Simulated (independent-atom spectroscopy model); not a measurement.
Calculated for a thin film: kinematic factor at the mean atomic weight, Rutherford cross section in the laboratory frame with L'Ecuyer screening, area = atoms × cross section. Energy loss, isotope splitting and nuclear resonances are left out, resolution is ideal, and atoms about as light as the ion give no peak. Conditions: 1 MeV ⁴He ions, scattering angle 160°.

Task: Which composition gives this spectrum?

| energy (keV) | relative intensity |
| --- | --- |
| 837 | 42.8 |
| 928 | 100.0 |

In this model the signal per atom, relative to the largest, is 0.214 for the peak at 837, 1.00 for the peak at 928.

A. Sr₂Bi
B. Sr₂Bi₃
C. Sr₄Bi₃
D. SrBi₃

Result: A. Assignments: 837 Sr, 928 Bi. Intensity over signal per atom gives Sr 42.8/0.214 ≈ 200, Bi 100.0/1.00 ≈ 100, in the ratio 2 : 1.
